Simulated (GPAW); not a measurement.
## Mg: relaxation of cell and atoms with PBEsol+D4

Mg:

```
Mg
1.0
     3.20930    0.00000    0.00000
    -1.60465    2.77934    0.00000
     0.00000    0.00000    5.21030
Mg
2
Direct
  0.66667 0.33333 0.75000
  0.33333 0.66667 0.25000
```

```
Program             : GPAW 26.7.0
Task                : relaxation of cell and atoms
Functional          : PBEsol
Dispersion          : D4
Potentials or basis : PAW data sets generated in the run's folder for this functional
Cutoff              : 800 eV
Basis               : pw
k mesh              : 10 × 10 × 5
Occupations         : fermi-dirac, width 0.05 eV
Spin                : no spin polarisation
Maxiter             : 150
Optimizer           : LBFGS
Fmax                : 0.01 eV/Å
Max steps           : 100
Convergence         : density=1e-05 forces=0.0001
```

* Relaxed volume: 22.39 Å³/atom
* Relaxed cell: a = 3.139 Å, b = 3.139 Å, c = 5.246 Å, α = 90.00°, β = 90.00°, γ = 120.00°
* Space group after relaxing (to 0.05 Å): P6_3/mmc (No. 194)
* Energy gained by relaxing: -42.1 meV/atom
* Ionic steps: 9
* Pressure after relaxing: 0.0 GPa
* Band gap on the k mesh: none (metal or under the smearing width)
* Dispersion energy per atom: -0.045 eV

The path:
| step | energy change (eV) | largest force (eV/Å) | pressure (GPa) | volume (Å³) |
| --- | --- | --- | --- | --- |
| 1 | 0.0000 | 0.0000 | 3.07 | 46.47 |
| 2 | 0.0043 | 0.0000 | -2.01 | 46.92 |
| 3 | 0.0021 | 0.0000 | -1.89 | 46.75 |
| 4 | 0.0877 | 0.0000 | 0.73 | 43.90 |
| 5 | 0.0866 | 0.0000 | 0.20 | 44.49 |
| 6 | 0.0863 | 0.0000 | 0.10 | 44.60 |
| 7 | 0.0849 | 0.0000 | -0.15 | 44.91 |
| 8 | 0.0844 | 0.0000 | -0.13 | 44.90 |
| 9 | 0.0842 | 0.0000 | -0.03 | 44.78 |

Final structure:
```
Mg
1.0
     3.13949    0.00000    0.00000
    -1.56975    2.71888    0.00000
     0.00000    0.00000    5.24566
Mg
2
Cartesian
  1.5697 0.9063 3.9342
  0.0000 1.8126 1.3114
```

Levels at points of the mesh, in eV from the Fermi level:
```
           k point  band 7  band 8  band 9  band 10  band 11  band 12  band 13  band 14
(0.00, 0.00, 0.00)  -42.78  -42.78   -7.08    -1.92    -1.55    11.34    11.34    11.58
(0.50, 0.50, 0.00)  -42.79  -42.78   -2.16    -2.09     2.61     2.92     3.10     3.60
```

Wall time 5.1 min on 1 thread of Arm Neoverse V1, on a shared host, peak memory 0.41 GiB.

Caveat: the real-space grid changes only in steps as the cell moves; pairwise dispersion overbinds metals, which lowers pressure and volume.
